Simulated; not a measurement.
Ag:

```
Ag
1.0
     1.47305    0.85046    7.20465
    -1.47305    0.85046    7.20465
     0.00000   -1.70093    7.20465
Ag
3
Direct
  0.22228 0.22228 0.22228
  0.77772 0.77772 0.77772
  0.00000 0.00000 0.00000
```

This isn't the form of Ag at room conditions, which is fcc.

Base run:

```yaml
Program: an electronic-structure code
Functional: r2SCAN
Potentials_or_basis: all-electron LAPW, scalar-relativistic
Cutoff: 214 eV
Density_cutoff: 854 eV
Basis_error_allowed: 0.002 eV/atom
k_mesh: 10 × 10 × 10
Occupations: fermi-dirac, width 0.05 eV
Spin: no spin polarisation
```

Its results: pressure -3.6 GPa.

**Question.** The run is repeated on the same cell with these changes: functional from r2SCAN to LDA. What comes out?

**Answer.** Pressure -11.5 GPa.

Not every run made on this cell is shown here.

Wall times with 3 atoms in the input: LDA band structure, 28 s; r2SCAN band structure, 33 s. They ran on 2 threads of Arm Neoverse V1. This isn't a like-for-like benchmark. The hosts were shared, so the times are rough. The program was a development build.
